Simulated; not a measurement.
**VO: equation of state**

The task here is to estimate one member of a computed series from the others.

Method: DFT PBE, scalar-relativistic.

## The structure to begin with

The structure is cubic, space group Fm-3m (No. 225). Conventional cell: a = 4.071 Å, b = 4.071 Å, c = 4.071 Å, α = 90.00°, β = 90.00°, γ = 90.00°. V (site symmetry m-3m) is surrounded by 6 O at 2.04 Å. O (site symmetry m-3m) is surrounded by 6 V at 2.04 Å.

Coordinates:

```xyz
2
Lattice="0.0000 2.0355 2.0355 2.0355 0.0000 2.0355 2.0355 2.0355 0.0000" Properties=species:S:1:pos:R:3 pbc="T T T"
V     2.0355    2.0355    2.0355
O     0.0000    0.0000    0.0000
```

The cell comes from a crystallographic database entry that wasn't checked; take it as a given geometry, which may be far from equilibrium.

Atoms are numbered in the order of the input: V1, O2.

The first run:

File input.yaml:

```yaml
crystal:
  lattice:
    - [0.0, 1.9943009984, 1.9943009984]
    - [1.9943009984, 0.0, 1.9943009984]
    - [1.9943009984, 1.9943009984, 0.0]
  atoms:
    - { symbol: V, position: [0.5, 0.5, 0.5], spin: 1.5 }
    - { symbol: O, position: [0.0, 0.0, 0.0] }
magnetization:
  spin_polarized: true
kpoints:
  mp_grid: { grid: [14, 14, 14] }
scf:
  occupations: { method: fermi_dirac, width: 0.05 }
hamiltonian:
  xc: pbe
  pseudopotentials: { kind: all_electron, lapw: { basis_error: 0.001 } }
output:
  forces: true
  stress: true
  eigenvalues: true
```

Steps of the session up to this table: Volume × 0.9405, LAPW; Volume × 0.9405, PAW; Volume × 0.9405, crystal datasets; Volume × 0.97, LAPW; Volume × 0.97, PAW; Volume × 1.03, LAPW; Volume × 1.03, PAW; Volume × 1.06, LAPW; Volume × 1.06, PAW; Volume × 1.06, crystal datasets.

One of the session's tables, all rows but one given; the rest of the session is left out.

| method | volume (Å³/atom) | pressure (GPa) | moment V1 (μB) |
| --- | --- | --- | --- |
| LAPW | 7.932 | 47.99 | 0.00 |
| LAPW | 8.181 | 35.15 | 0.00 |
| LAPW | 8.434 | 23.95 | 0.00 |
| LAPW | 8.687 | ? | ? |
| LAPW | 8.940 | 9.68 | 0.87 |
| PAW | 7.932 | 48.10 | 0.00 |
| PAW | 8.181 | 35.25 | 0.00 |
| PAW | 8.434 | 24.05 | 0.00 |
| PAW | 8.687 | 14.46 | 0.00 |
| PAW | 8.940 | 9.60 | 0.76 |
| crystal datasets | 7.932 | 47.99 | 0.00 |
| crystal datasets | 8.434 | 23.95 | 0.00 |
| crystal datasets | 8.940 | 9.68 | 0.78 |

**Question.** Estimate the row for LAPW, 8.687.

As computed: pressure (GPa): 14.59; moment V1 (μB): 0.22. In the column «pressure (GPa)» it lies between PAW, 8.687 (14.46) and LAPW, 8.434 (23.95).

Limits of these values: Other magnetic orders may lie lower; this is the state that the run reached. Warnings in the runs' records: seeded moment not kept, crystal datasets made.

Time and hardware: 13 timed runs behind this (inputs of 2 atoms) took 7 s to 2.1 min of wall time each (median 42 s), on one thread (processor not recorded). The program was a development build.
